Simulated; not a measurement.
ZnO, DFT, LDA, all-electron PAW with datasets made for the crystal, scalar-relativistic, run on 1 thread of Arm Neoverse V1 on a shared host.

The geometry is COD entry 9004178, unchecked; take it as a test cell. The listed cell was then made from it by scaling, straining or moving an atom.

Command: `dft run input.yaml --threads 1 --pin off --max-ram 6144MiB --backend cpu --events-out ev --progress --plain --runs-dir out`

```yaml
crystal:
  lattice:
    - [3.2493987239, -0.0324939872, -0.0324939872]
    - [-1.6528399803, 2.8303088355, -0.0118936248]
    - [-0.052038, -0.052038, 5.2038]
  atoms:
    - { symbol: Zn, position: [0.3333333333, 0.6666666667, 0.0] }
    - { symbol: Zn, position: [0.6666666667, 0.3333333333, 0.5] }
    - { symbol: O, position: [0.3333333333, 0.6666666667, 0.3821] }
    - { symbol: O, position: [0.6666666667, 0.3333333333, 0.8821] }
kpoints:
  mp_grid: { grid: [11, 11, 6] }
scf:
  occupations: { method: fermi_dirac, width: 0.02 }
hamiltonian:
  xc: lda
  pseudopotentials: { kind: all_electron, datasets: crystal }
output:
  forces: true
  stress: true
  eigenvalues: true
  efg: { contact_densities: true }
```

**Question.** How large is the problem that the program sets up?

**Answer.** 364 irreducible k-points, 1121 plane waves at Γ, 22 bands.

**Question.** Estimate the wall time and the peak memory.

**Answer.** 3.6 min of wall time for 11 SCF iterations, with a peak of 2.8 GiB. Times on shared machines scatter by tens of per cent.

**Question.** And the same cell and mesh by PAW with the default files, asked for forces, stress, eigenvalues, efg, on the same hardware?

**Answer.** 33 s, peak memory 0.63 GiB.
